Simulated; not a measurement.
The system is FeO (Wuestite).

```
CELL_PARAMETERS angstrom
1.51882 0.87689 2.51958
-1.51882 0.87689 2.51958
0.00000 -1.75378 2.51958
ATOMIC_POSITIONS crystal
Fe 0.00000 0.00000 0.00000
O 0.50000 0.50000 0.50000
```

Program: an electronic-structure code. Alike in all runs: potentials or basis built-in PAW; cell as given; k mesh 11 × 11 × 11; smearing fermi-dirac 0.05 eV.

Order these runs on this cell by their pressure, lowest first.
A. level LDA; spin collinear, ferromagnetic start; cutoff (eV) 420; points for each segment of the path 14
B. level r2SCAN; spin collinear, ferromagnetic start; cutoff (eV) 500; points for each segment of the path 14
C. level PBEsol; spin off; cutoff (eV) 420
D. level PBEsol; spin collinear, ferromagnetic start; cutoff (eV) 420
E. level PBE; spin collinear, ferromagnetic start; cutoff (eV) 420; points for each segment of the path 14

C (-34.3 GPa), A (-16.4 GPa), D (-9.4 GPa), B (-5.8 GPa), E (-1.2 GPa).

Caveats: a cell with one magnetic atom can't hold antiferromagnetic order, which such compounds often take (some runs); the PAW data sets come from PBE, with cores solved anew for the run's functional, which leaves a small shift of forces and pressure (some runs); the magnetic or orbital state may not be the lowest (some runs); the pressure on the cell as given is tens of GPa (some runs).

Wall time of the runs with 2 atoms in the input: PBEsol single point (2 runs), 1.5 to 4.2 s each on 2 threads; PBE band structure, 6.3 s on 2 threads; LDA band structure, 11 s on one thread; r2SCAN band structure, 81 s on 2 threads. They ran on various AMD EPYC and Intel Xeon processors. The times give a sense of scale, and aren't a controlled comparison. The hosts were shared, so the times are rough. The program was a development build.
